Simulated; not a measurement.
## TiMo: the effect of functional

Crystal: TiMo.

```
Mo Ti
1.0
     1.56104   -2.31224    0.00000
     1.56104    2.31224    0.00000
     0.00000    0.00000    4.16395
Mo Ti
1 1
Direct
  0.00000 0.00000 0.00000
  0.50000 0.50000 0.50000
```

The cell comes from a database or a generator and needn't be the stable form of this composition.

The cell isn't the ideal one: volume scaled by 0.94.

Alike in all runs:

```yaml
Program: an electronic-structure code
Task: single point
Potentials_or_basis: all-electron LAPW, scalar-relativistic
Basis_error_allowed: 0.001 eV/atom
k_mesh: 10 × 10 × 6
Occupations: fermi-dirac, width 0.05 eV
Spin: no spin polarisation
```

```csv
functional,cutoff,pressure (GPa)
LDA,273 eV (chosen from the basis error),-0.6
PBEsol,274 eV (chosen from the basis error),4.7
r2SCAN,274 eV (chosen from the basis error),?
```

**Question.** What does the run with functional r2SCAN give?

**Answer.** Pressure 10.2 GPa.

Wall time of the runs with 2 atoms in the input: PBEsol single point, 18 s; LDA single point, 19 s; r2SCAN single point, 21 s. They ran on one thread of Intel Xeon Platinum 8488C (Sapphire Rapids). Each time covers all that its run computed. The hosts were shared, and the program was a development build.
